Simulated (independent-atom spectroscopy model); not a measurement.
Electron backscattering and penetration of Na₂H₄Pt

Material: Na₂H₄Pt, density 4.311 g/cm³ (from a cell in the Crystallography Open Database). Monte Carlo simulation with 6000 electron tracks, free-atom Dirac elastic cross sections and the Joy-Luo stopping power; no straggling, secondaries or channelling.

Beam tilt 45° from the normal.

```tsv
beam (keV)	backscatter coefficient	mean exit energy / beam energy	depth holding 99 % of tracks (nm)	median deposition depth (nm)	radius holding 90 % of exits (nm)
3	0.43	0.73	120	31	63
20	0.51	0.78	2100	570	1200
50	0.52	0.79	9100	2500	5000
```

Run: 1.4 s of CPU time on 1 thread of Intel(R) Xeon(R) Processor @ 2.60GHz (shared host), peak memory 0.87 GiB.
